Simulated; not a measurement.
EuAl2Ga2

**What was measured.** “Charge density wave behavior and order-disorder in the antiferromagnetic metallic series Eu(Ga1-xAlx)4”, 2018, arxiv:1804.02076 reports, for a bulk crystal of EuAl2Ga2 at 90 K: lattice constant a 4.3301 ± 0.0007 Å; lattice constant c 10.9253 ± 0.0017 Å.

Computed with an electronic-structure code (plane waves, PAW, 500 eV cutoff): r²SCAN, scalar-relativistic, collinear spin, Γ-centred 10×10×10 mesh, 0.05 eV Gaussian smearing. The datasets are the program's generated set soft_2.

```cif
data_structure
_symmetry_space_group_name_H-M 'I4/mmm'
_symmetry_Int_Tables_number 139
_cell_length_a 4.2785
_cell_length_b 4.2785
_cell_length_c 10.8938
_cell_angle_alpha 90.000
_cell_angle_beta 90.000
_cell_angle_gamma 90.000
_cell_volume 199.42
loop_
_atom_site_label
_atom_site_type_symbol
_atom_site_symmetry_multiplicity
_atom_site_Wyckoff_symbol
_atom_site_fract_x
_atom_site_fract_y
_atom_site_fract_z
_atom_site_occupancy
Al1 Al 4 d 0.00000 0.50000 0.25000 1
Eu1 Eu 2 a 0.00000 0.00000 0.00000 1
Ga1 Ga 4 e 0.50000 0.50000 0.11398 1
```

The chain of runs began from a structure of the Materials Project database, expanded in volume; all values here are this work's own. Such entries can be computed or ordered models and not known phases.

Magnetic state: ferromagnetic, site spin moments Eu 6.85 μB.

The cell above was scaled in volume, and shape and atoms were relaxed at each volume within its symmetry. Energies are counted from the cell above.

Cell and atoms are those of this level's equilibrium.

```csv
V (Å³/atom),ΔE (meV/atom),P (GPa),largest moment (μB)
19.14,?,?,?
19.54,1.7,1.4,6.84
19.94,0.0,0.0,6.85
20.34,1.6,-1.3,6.86
20.74,6.2,-2.4,6.87
21.34,17.8,-3.8,6.88
```

Question: Fill in the withheld row.

Answer: ΔE (meV/atom): 7.1, P (GPa): 3.0, largest moment (μB): 6.83.

Question: What do the points give for the equilibrium volume, the bulk modulus and its pressure derivative (third-order Birch–Murnaghan)?

Answer: V0 = 19.94 Å³/atom, B0 = 66 GPa, B0′ = 4.9.

B0·V0 = 66.5 GPa × 19.94 Å³ = 8.27 eV/atom sets the scale: near the minimum ΔE ≈ ½ B0 V0 x², with x = V/V0 − 1, and a pressure of 0.7 GPa squeezes the volume by about 1 %. At the ends of the curve: x = −4.0 % predicts 6.6 meV/atom and the run gives 7.1; x = +7.0 % predicts 20.3 meV/atom and the run gives 17.8. The lopsidedness is anharmonic: atoms resist being pushed together more than being pulled apart.

**Against experiment.** A measured lattice constant a of EuAl2Ga2 is 4.3301 Å (90 K; “Charge density wave behavior and order-disorder in the antiferromagnetic metallic series Eu(Ga1-xAlx)4”, 2018, arxiv:1804.02076); the calculated 4.279 Å misses it by -1.2 %. Against the measured lattice constant c of EuAl2Ga2, 10.9253 Å (90 K; “Charge density wave behavior and order-disorder in the antiferromagnetic metallic series Eu(Ga1-xAlx)4”, 2018, arxiv:1804.02076), the calculated 10.894 Å is off by -0.3 %. The calculation is for a static lattice, without zero-point motion or thermal expansion.

Without a U the 4f levels of Eu lie too near the Fermi level, so their share of the states there, and what hangs on it, is overstated. Spin–orbit coupling, which matters for such heavy elements, is left out. The run wasn't fully tested for a lower electronic state. Site moments are of spin, integrated over atomic spheres. No antiparallel order was tried.

Time and hardware: 6 of the runs behind this (inputs of 5 atoms) took 1.7 to 2.2 min of wall time each (median 1.9 min), on 4 threads of Arm Neoverse V2. Launch command: `dft run input.yaml --threads 4 --pin off --max-ram 7168MiB --backend cpu --events-out ev --progress --plain --runs-dir out`. The hosts were shared with other jobs. The program was a development build.
